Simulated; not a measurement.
Runs of the program on P. It takes space group Cmce (No. 64, orthorhombic). The conventional cell has a = 3.295 Å, b = 10.930 Å, c = 4.544 Å, α = 90.00°, β = 90.00°, γ = 90.00°. P (site symmetry m) has 3 P at 2.20 to 2.25 Å as nearest neighbours.

```csv
task,level,cell,k mesh,smearing,atoms under strain,gap on the mesh (eV),pressure (GPa),relaxed volume (Å³/atom),largest force (eV/Å)
elastic constants,LDA,as given,6 × 6 × 5,fermi-dirac 0.05 eV,relaxed,0.06,(b),-,-
relaxation of cell and atoms,BLYP+D4,relaxed,8 × 8 × 6,fermi-dirac 0.05 eV,-,(a),0.0,18.77,-
single point,PBE,as given,8 × 8 × 6,gaussian 0.013 eV,-,0.10,2.0,-,0.34
single point,PBE,as given,8 × 8 × 6,gaussian 0.029 eV,-,0.10,2.0,-,0.34
single point,PBE,as given,8 × 8 × 6,gaussian 0.024 eV,-,0.10,2.0,-,0.34
relaxation of cell and atoms,PBEsol+D4,relaxed,8 × 8 × 6,fermi-dirac 0.05 eV,-,-,0.0,16.20,-
single point,PBE,as given,8 × 8 × 6,gaussian 0.018 eV,-,0.10,2.0,-,0.34
single point,PBE,as given,8 × 8 × 6,gaussian 0.026 eV,-,0.10,2.0,-,0.34
relaxation of cell and atoms,RPBE+D4,relaxed,8 × 8 × 6,fermi-dirac 0.05 eV,-,-,0.0,15.45,-
single point,PBE,as given,8 × 8 × 6,gaussian 0.019 eV,-,0.10,2.0,-,0.34
single point,PBE,as given,8 × 8 × 6,gaussian 0.021 eV,-,0.10,2.0,-,0.34
single point,PBE+D4,as given,8 × 8 × 6,fermi-dirac 0.05 eV,-,0.10,-0.7,-,0.35
```

Alike in all rows: potentials or basis built-in PAW; no spin polarisation; cutoff (eV) 420.

Problem. Estimate the missing entries.

Solution. (a) 0.20; (b) -2.8.

Caveats: the PAW data sets come from PBE, with cores solved anew for the run's functional, which leaves a small shift of forces and pressure (some runs); the plane-wave basis is chosen anew once the cell has moved, so the energies of steps on either side of that aren't comparable (some runs); the volume moved by over 15 % (some runs); odd divisions of the mesh miss points on the zone boundary, where band edges often lie, so the gap on the mesh can be too wide (some runs); the elastic tensor has a negative eigenvalue, so either the cell is unstable as it stands or the mesh is too thin (some runs).

A k mesh can miss the band edges.

Wall-clock times with 4 atoms in the input: PBE single point (7 runs), 5.5 to 6.7 s each; PBE+D4 single point, 7.2 s; PBEsol+D4 cell relaxation, 41 s; BLYP+D4 cell relaxation, 42 s; RPBE+D4 cell relaxation, 47 s; LDA elastic-constant run, 2.8 min. They ran on 2 threads of Intel Xeon at 2.5 GHz (Skylake/Cascade Lake). Launch command: `dft run input.yaml --threads 2 --pin off --max-ram 5632MiB --backend cpu --events-out ev --progress --plain --runs-dir out`. The times give a sense of scale, and aren't a controlled comparison. The hosts were shared, so the times are rough. The program was a development build.
